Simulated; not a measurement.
# How much does the functional matter for the cell of CsAgCl₂?

The starting cell is an entry of the Crystallography Open Database (1983):

```xyz
8
Lattice="2.1868 -9.5995 0.0000 2.1868 9.5995 0.0000 0.0000 0.0000 5.6850" Properties=species:S:1:pos:R:3 pbc="T T T"
Cs    2.1868    1.5935    1.4212
Cs    2.1868   -1.5935    4.2637
Ag    2.1868    5.7616    1.4212
Ag    2.1868   -5.7616    4.2637
Cl    2.1868   -5.3776    1.4212
Cl    2.1868    5.3776    4.2637
Cl    2.1868    8.2460    1.4212
Cl    2.1868   -8.2460    4.2637
```

Atoms and cell were relaxed at zero pressure with plane-wave PAW DFT (one set of PAW datasets, made under PBE, for all functionals; 420 eV; 6×6×4 Γ-centred mesh, fermi-dirac occupations of width 0.020 eV; no spin polarisation, no spin-orbit coupling, no dispersion correction), keeping the symmetry (Cmcm, No. 63).

Q: What cells and energies do LDA, PBEsol, PBE give?

A: The relaxed conventional cells:

```json
{"functional": "LDA", "a (Å)": "4.269", "b (Å)": "18.472", "c (Å)": "5.410", "volume (Å³/atom)": "26.66", "formation energy (eV/atom)": "-1.374"}
{"functional": "PBEsol", "a (Å)": "4.367", "b (Å)": "18.885", "c (Å)": "5.545", "volume (Å³/atom)": "28.58", "formation energy (eV/atom)": "-1.256"}
{"functional": "PBE", "a (Å)": "4.474", "b (Å)": "19.530", "c (Å)": "5.782", "volume (Å³/atom)": "31.58", "formation energy (eV/atom)": "-1.258"}
{"functional": "the entry", "a (Å)": "4.374", "b (Å)": "19.199", "c (Å)": "5.685", "volume (Å³/atom)": "29.84", "formation energy (eV/atom)": "–"}
```

LDA gives the smallest volume and PBE the largest, 18.4 % more, the usual order, since LDA overbinds and PBE's gradient terms loosen the lattice. Against the entry's volume: LDA -10.6 %, PBEsol -4.2 %, PBE +5.8 %. No verdict is drawn from this: no functional comes within 3 %, so the entry may be off as well as the functionals. The formation energies span 0.12 eV an atom, lowest under LDA.

Caveats: each relaxation keeps the start's symmetry, so a distorted cell may lie lower; computed cells are at 0 K with fixed nuclei, while the entry holds thermal expansion, often some tenths of a per cent in volume and more in soft crystals; the relaxed cell lies far from the entry, by an error of the functional or of the entry; formation energies are at zero smearing against the elements' usual phases under the same functional, gases as free molecules, uncorrected.

Timing: 4 timed runs behind this (inputs of 8 atoms) needed 51 to 57 s of wall time each, on 2 threads of Intel Xeon 6975P-C (Granite Rapids). Launch command: `dft run input.yaml --threads 2 --pin off --max-ram 5632MiB --backend cpu --events-out ev --progress --plain --runs-dir out`. The hosts were shared, and the program was a development build.
